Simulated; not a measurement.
## 4 guesses for TaGe2 and where they end

The calculation used DFT PBE, scalar-relativistic, plane waves, PAW. Settings: cutoff 420 eV, Γ-centred meshes spaced at most about 0.3 Å⁻¹, and about 0.25 Å⁻¹ or finer for metals (2π included), Gaussian smearing. No spin polarisation in the final relaxations.

Each guess was relaxed in cell and atoms at zero pressure, within the symmetry of its start. These are static total energies at zero pressure. Coordination counts Ge atoms around Ta (those within 1.25 times the shortest such distance or 1.15 times the sum of covalent radii; a plus sign parts nearer from farther groups).

| guess | made from | start group | V start (Å³/atom) | end group | V end (Å³/atom) | coordination at the end | gap on mesh (eV) | E over the lowest end (meV/atom) |
| --- | --- | --- | --- | --- | --- | --- | --- | --- |
| 1 | random cell | P6/mmm | 21.7 | P6/mmm | 18.4 | Ta 6 | 0 | 602 |
| 2 | random cell | R3m | 21.1 | ? | ? | ? | ? | ? |
| 3 | a cell as deposited in COD | P6_222 | 15.8 | P6_222 | 16.4 | Ta 10 | 0 | 0 |
| 4 | random cell | P4/mmm | 20.7 | P4/mmm | 21.4 | Ta 2 | 0 | 1339 |

Guess 2 as it starts:

```xyz
3
Lattice="2.0234 1.1682 4.4680 -2.0234 1.1682 4.4680 0.0000 -2.3364 4.4680" Properties=species:S:1:pos:R:3 pbc="T T T"
Ta    0.0000    0.0000    9.6785
Ge    0.0000    0.0000    7.1882
Ge    0.0000    0.0000    3.0863
```

Problem. Fill in the missing row: what does this guess relax into, and where does it rank?

Solution. It ends in space group R3m (No. 160), with a = 3.546 Å, c = 15.135 Å, 18.3 Å³/atom and no gap. It lies 0.53 eV/atom over the lowest end, above guess 3 and below guess 1. Counting Ge atoms around Ta, this end has Ta 6+1 and the lowest (guess 3) has Ta 10. This end holds Ge–Ge nets (shortest 2.58 Å); in the lowest (guess 3) the shortest Ge–Ge distance is 2.68 Å, near bonding range too.

```
Ta Ge
1.0
     1.77299    1.02364    5.04489
    -1.77299    1.02364    5.04489
     0.00000   -2.04728    5.04489
Ta Ge
1 2
Cartesian
  0.0000 0.0000 10.7989
  0.0000 0.0000 7.6028
  0.0000 0.0000 4.1276
```

Formation energies are uncorrected and refer to the elements' standard structures at the same level.

Problem. Is the lowest end bound against the elements?

Solution. Yes: its formation energy is −0.22 eV/atom. It lies below the elements, which doesn't yet make it stable against other compounds or structures.

These runs have no spin–orbit coupling, which can matter for Ta. Cells relaxed within their symmetry can be saddle points. Some candidate types were left out of the draw beforehand, so a known form may be missing.

Cost: 4 of the runs behind this (PBE cell relaxation; inputs of 3 to 9 atoms) took 61 s to 5.3 min of wall time each, on one thread of Intel Xeon Platinum 8259CL (Skylake/Cascade Lake). Launch command: `dft run input.yaml --threads 1 --pin off --max-ram 2560MiB --backend cpu --events-out ev --progress --plain --runs-dir out`. The hosts were shared with other jobs. The program was a development build.
